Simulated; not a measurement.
**Calculated quadrupolar parameters for TiH8N2F6**

The cell is a COD entry, its atoms then relaxed with PBE in this cell.

```cif
data_TiH8N2F6
_symmetry_space_group_name_H-M 'P-3m1'
_symmetry_Int_Tables_number 164
_cell_length_a 5.9200
_cell_length_b 5.9200
_cell_length_c 4.7020
_cell_angle_alpha 90.000
_cell_angle_beta 90.000
_cell_angle_gamma 120.000
loop_
_atom_site_label
_atom_site_type_symbol
_atom_site_symmetry_multiplicity
_atom_site_Wyckoff_symbol
_atom_site_fract_x
_atom_site_fract_y
_atom_site_fract_z
Ti Ti 1 a 0.0000 0.0000 0.0000
H2 H 2 d 0.6667 0.3333 0.9106
H4 H 6 i 0.7610 0.5220 0.6163
N N 2 d 0.6667 0.3333 0.6919
F F 6 i 0.3030 0.1515 0.2276
```

One atom of each set is listed.

Level of theory: DFT, PBE, plane waves and PAW, scalar-relativistic, 420 eV cutoff, Γ-centred 5×5×5 k-points, Fermi–Dirac smearing 0.02 eV.

V_zz is the principal component of the electric field gradient with the largest magnitude, η = (V_xx − V_yy)/V_zz and C_Q = eQV_zz/h.

47Ti: I = 5/2, Q = 302.0 mb; ²H: I = 1, Q = 2.858 mb; ¹⁴N: I = 1, Q = 20.44 mb. Q values from Pyykkö, Mol. Phys. 116, 1328 (2018).

```
site  atoms                              first shell  V_zz (10²¹ V/m²)     η  C_Q (MHz)
  Ti      1                            6 F at 1.89 Å              0.58  0.00       4.24
  H2      2                            1 N at 1.03 Å              3.12  0.00      0.216
  H4      6   1 N at 1.03 Å; also 3 F at 2.04–2.27 Å              3.01  0.01      0.208
   N      2                            4 H at 1.03 Å              0.40  0.00      0.197
   F      6  1 Ti at 1.89 Å; also 4 H at 2.04–2.39 Å              4.53  0.08          –
```

An axis of threefold or higher order runs through Ti, H2 and N, so V_zz lies along it and η is zero. At H4 V_zz points along its bond to N (within 1°). At F V_zz points along its bond to Ti (within 3°).

F has no stable isotope with a ground-state quadrupole moment in the table, so no C_Q is given.

The lattice is static: at room temperature ammonium may turn and average the couplings of its hydrogen. The entry's hydrogen positions were far off; the other atoms hardly move on relaxation.

Run time: the run behind this (17 atoms in its input) took 43 s of wall time on one thread of Arm Neoverse V1, with a peak memory of 0.48 GiB. Launch command: `dft run input.yaml --threads 1 --pin off --max-ram 3072MiB --backend cpu --events-out ev --progress --plain --runs-dir out`. The host was shared with other jobs. The program was a development build.
